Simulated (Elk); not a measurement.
## Bands of MnPd

```
CELL_PARAMETERS angstrom
2.87700 0.00000 0.00000
0.00000 2.87700 0.00000
0.00000 0.00000 3.58500
ATOMIC_POSITIONS crystal
Mn 0.00000 0.00000 0.00000
Pd 0.50000 0.50000 0.50000
```

Atom numbers follow the list: Mn1, Pd2.

The geometry is COD entry 1522067, unchecked; take it as a test cell.

Runs of this kind can end on a higher state of the open shell or of the magnetic order, so this needn't be the ground state of the method.

Theory: Elk 11.2.3 with local patches, DFT, PBE, all-electron APW+lo, Dirac cores, scalar-relativistic bands.

The runs use a Γ-centred 11×11×9 k mesh, Fermi–Dirac smearing of 0.0816 eV, R·Kmax = 8 on the mean sphere radius, lmax = 10, spin-polarised from start moments Mn1 up, ending with a cell moment of 4.35 μB; no run of a second program bears this one out, and levels, gaps and moments can depend on Elk's basis and start.

Points in fractions of the reciprocal vectors of this cell: Γ (0, 0, 0), X (0, 0.5, 0), M (0.5, 0.5, 0), Z (0, 0, 0.5), R (0, 0.5, 0.5), A (0.5, 0.5, 0.5). The path joins them by straight lines in the order Γ–X–M–Γ–Z–R–A–Z–X; legs that retrace an earlier one aren't tabulated. Energies are in eV from the Fermi level.

Question: List the spin-down levels at M between -14 and 8 eV.

Answer: -5.15, -4.12, -4.00 (×2), -0.49, 0.90, 1.70 (×2), 2.39, 2.40 (×2), 2.94.

Question: List the spin-up levels at M between -14 and 8 eV.

Answer: -5.70, -5.21, -4.92 (×2), -1.16, -1.11, -0.99, -0.87, -0.40 (×2), 1.13 (×2), 7.38, 7.84.

Question: List the spin-up levels at R between -14 and 8 eV.

Answer: -5.74, -5.22, -3.59, -3.55, -2.81, -2.51, -1.24, -1.07, -0.65, -0.64, -0.48, -0.05, 5.42, 5.58.

Question: What is the band gap?

Answer: none: bands cross the Fermi level, a metal.

The Elk run behind this (2 atoms in its input) took 4 min (wall time) on one thread (processor not recorded).
